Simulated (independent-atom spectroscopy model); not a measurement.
Simulated microprobe data: single-scattering Monte Carlo (8000 tracks, Dirac elastic cross sections, Joy-Luo stopping), k-ratios against notional pure-element standards, absorption on the way out, no fluorescence or Coster-Kronig feeding. H to Be give no line.

Task: At 20 keV and take-off angle 40° a compound of density 3.817 g/cm³ gives the k-ratios Rb Lα 0.100, Sb Lα 0.171, Br Lα 0.493. It holds only these elements. What is its simplest formula?

Result: The composition follows by iterating the matrix correction: Rb₃Sb₂Br₉, with mass fractions Rb 21.0 %, Sb 20.0 %, Br 59.0 %. The matrix corrections, mass fraction over k-ratio, are Rb 2.10, Sb 1.17, Br 1.20; the escaping fractions of the generated X-rays are Rb 0.32, Sb 0.76, Br 0.53.

Run: 0.99 s of CPU time on 1 thread of Intel(R) Xeon(R) Processor @ 2.60GHz (shared host), peak memory 0.87 GiB. The time includes the standards where they had not yet been cached.
